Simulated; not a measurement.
## Relaxing KHF2

Level of theory: DFT PBE, scalar-relativistic, plane waves, PAW.

The start is a database structure of KHF2, space group I4/mcm (No. 140).

Input of the last, converged step (default PAW datasets):

```yaml
crystal:
  lattice:
    - [-2.8752164797, 2.8752164797, 3.4630955822]
    - [2.8752164797, -2.8752164797, 3.4630955822]
    - [2.8752164797, 2.8752164797, -3.4630955822]
  atoms:
    - { symbol: K, position: [0.75, 0.75, 0.0] }
    - { symbol: K, position: [0.25, 0.25, 0.0] }
    - { symbol: H, position: [0.5, 0.0, 0.5] }
    - { symbol: H, position: [0.0, 0.5, 0.5] }
    - { symbol: F, position: [0.3586103567, 0.8586103567, 0.2172207135] }
    - { symbol: F, position: [0.8586103567, 0.6413896433, 0.5] }
    - { symbol: F, position: [0.6413896433, 0.1413896433, 0.7827792865] }
    - { symbol: F, position: [0.1413896433, 0.3586103567, 0.5] }
basis:
  ecutwfc: 420
kpoints:
  mp_grid: { grid: [6, 6, 6] }
hamiltonian:
  xc: pbe
scf:
  occupations: { method: gaussian, width: 0.02 }
output:
  forces: true
  stress: true
  eigenvalues: true
relax:
  adjacent_minimum: "off"
  f_tol: 0.01
  max_steps: 80
  cell: { stress_tol: 0.05 }
```

Launched as:

```bash
dft run input.yaml --threads 1 --pin off --max-ram 2560MiB --backend cpu --events-out ev --progress --plain --runs-dir out
```

The run took 9.7 s on 1 thread of Oxide Virtual Turin-like Processor (Zen 5), with other jobs on the host, peak memory 0.45 GiB.

End of the output:

```
SCF converged after 4 iterations
Free energy (F): -6347.913415 eV
Harris-Foulkes:  -6347.913415 eV  (|F-HF|=5.00e-11)
Internal energy: -6347.913415 eV  (E = F + TS)
E sigma→0 (E₀):  -6347.913415 eV
Fermi energy:    3.072969 eV
--- Per-component energies (eV) ---
  E_band       = -417.075369
  E_kinetic    = 1361.985093
  E_local      = -3677.419003  (includes V_loc(G=0)·N_el)
  E_nonlocal   = 321.502462
  E_hartree    = 1331.922271
  E_xc         = -609.069011
  E_vxc        = -764.078275  (∫ρ·V_xc dr)
  E_paw        = -2366.592985  (= ΣΔE_a)
  E_vpaw       = -322.916806  (= ΣTr[D̂ρ^β])
  E_aug_tail   = 0.006625  (compensation charges beyond the density's cutoff)
  E_ewald      = -2710.248867
  E_smearing   =  0.000000  (= −TS)
  E_closure    =  0.000000  (closes the sum)
  Σ components = -6347.913415   (vs F -6347.913415, Δ=0.00e0)
--- Forces (eV/Å), atoms counted from 1 ---
  atom   1  K      0.00000000     0.00000000     0.00000000
  atom   2  K      0.00000000     0.00000000     0.00000000
  atom   3  H      0.00000000     0.00000000     0.00000000
  atom   4  H      0.00000000     0.00000000     0.00000000
  atom   5  F     -0.00014876    -0.00014876     0.00000000
  atom   6  F      0.00014876    -0.00014876     0.00000000
  atom   7  F      0.00014876     0.00014876     0.00000000
  atom   8  F     -0.00014876     0.00014876     0.00000000
  max |Σ_I F_I| component: 5.42e-18 eV/Å
--- Stress (GPa, compression-positive) ---
        0.004870       0.000000       0.000000
        0.000000       0.004870       0.000000
        0.000000       0.000000       0.012089
  P = ⅓ Tr σ = 0.0073 GPa (0.073 kbar)
--- Relaxed structure (1 steps of the walk, 1 accepted, 1 SCFs on fresh bases) ---
  F+E_penalty+E_count = -6347.91341454 eV   max|allowed force component| = 1.488e-4 eV/Å   (the final SCF, on the basis selected at the relaxed cell)
  cell:  # Å, volume = 114.5158 Å³
    - [-2.875216, 2.875216, 3.463096]
    - [2.875216, -2.875216, 3.463096]
    - [2.875216, 2.875216, -3.463096]
  atoms:
    - { symbol: K, position: [0.750000, 0.750000, 0.0] }
    - { symbol: K, position: [0.250000, 0.250000, 0.0] }
    - { symbol: H, position: [0.500000, 0.0, 0.500000] }
    - { symbol: H, position: [0.0, 0.500000, 0.500000] }
    - { symbol: F, position: [0.358610, 0.858610, 0.217221] }
    - { symbol: F, position: [0.858610, 0.641390, 0.500000] }
    - { symbol: F, position: [0.641390, 0.141390, 0.782779] }
    - { symbol: F, position: [0.141390, 0.358610, 0.500000] }
```

Total energies depend on the potentials used, so only differences within one code and one set of settings carry meaning.

The result has space group I4/mcm (No. 140). K has 8 F at 2.81 Å (next H at 3.36 Å); around H lie 2 F at 1.15 Å; around F lie 1 H at 1.15 Å.

Against the elements it lies at -2.278 eV/atom. Formation energies are uncorrected and refer to the elements' standard structures at the same level (F₂, H₂ as molecules).

A structure relaxed within its symmetry needn't be a true minimum.